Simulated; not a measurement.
**InSe: relaxation of cell and atoms with PBEsol**

Crystal: InSe.

```
In Se
1.0
     5.82639   -2.05465    0.00000
     5.82639    2.05465    0.00000
    -1.72323    0.00000    4.77135
In Se
2 2
Direct
  0.88820 0.88820 0.04684
  0.11180 0.11180 0.95316
  0.66093 0.66093 0.66896
  0.33907 0.33907 0.33104
```

The cell comes from a database or a generator and needn't be the stable form of this composition.

```
Program               : unnamed code
Task                  : relaxation of cell and atoms
Functional            : PBEsol
Potentials or basis   : built-in PAW
Cutoff                : 420 eV (not typed: the program's choice for these potentials)
k mesh                : 7 × 7 × 6
Occupations           : fermi-dirac, width 0.05 eV
Spin                  : no spin polarisation
Target pressure       : 2 GPa
Target pressure (GPa) : 2
```

```json
{"Relaxed volume": "24.06 Å³/atom", "Relaxed cell": "a = 6.264 Å, b = 6.264 Å, c = 4.257 Å, α = 109.89°, β = 109.89°, γ = 38.14°", "Space group after relaxing (to 0.05 Å)": "C2/m (No. 12)", "Energy change on relaxing (the enthalpy is what falls)": "-3.5 meV/atom", "Ionic steps": "11", "Pressure after relaxing": "2.0 GPa", "Largest force after relaxing": "0.008 eV/Å", "Band gap on the k mesh": "0.25 eV, indirect (least direct gap 0.99 eV)"}
```

Forces in eV/Å, atoms in the order of the input:
```
In   0.008  0.000  0.000
In  -0.008  0.000  0.000
Se  -0.002  0.000 -0.002
Se   0.002  0.000  0.002
```

The path:
```tsv
step	energy change (eV)	largest force (eV/Å)	volume (Å³)
1	0.0000	0.0657	114.24
2	0.0592	0.1155	99.80
3	-0.0138	0.0723	101.60
4	-0.0161	0.1101	98.41
5	-0.0001	0.1439	96.11
6	-0.0202	0.1210	97.13
7	-0.0201	0.0562	96.67
8	-0.0165	0.0087	96.30
9	-0.0170	0.0084	96.34
10	-0.0160	0.0072	96.25
11	-0.0142	0.0076	96.25
```

Final structure:
```
In Se
1.0
     5.91803   -2.04662    0.14654
     5.91803    2.04662    0.14654
    -1.63033    0.00000    3.93290
In Se
2 2
Direct
  0.88224 0.88224 0.99273
  0.11776 0.11776 0.00727
  0.64808 0.64808 0.62383
  0.35192 0.35192 0.37617
```

Levels at points of the mesh, in eV from the valence-band top:
```csv
k point,band 25,band 26,band 27,band 28,band 29,band 30,band 31,band 32,band 33,band 34
"(0.00, 0.00, 0.00)",-3.87,-2.92,-2.76,-2.16,-1.99,2.31,3.64,4.28,5.12,5.20
"(0.00, 0.00, -0.50)",-2.16,-2.10,-1.98,-1.38,-0.23,0.76,2.69,2.93,3.23,4.78
```

It took 110 s on 2 threads of Arm Neoverse V2, on a shared host, peak memory 0.6 GiB.

Caveat: the volume moved by over 15 %; odd divisions of the mesh miss points on the zone boundary, where band edges often lie, so the gap on the mesh can be too wide; the plane-wave basis is chosen anew once the cell has moved, so the energies of steps on either side of that aren't comparable; spin-orbit coupling is left out, which moves the levels of the heavy elements; the PAW data sets come from PBE, with cores solved anew for the run's functional, which leaves a small shift of forces and pressure. A hybrid or GW would open this gap; PBEsol tends to underestimate it.
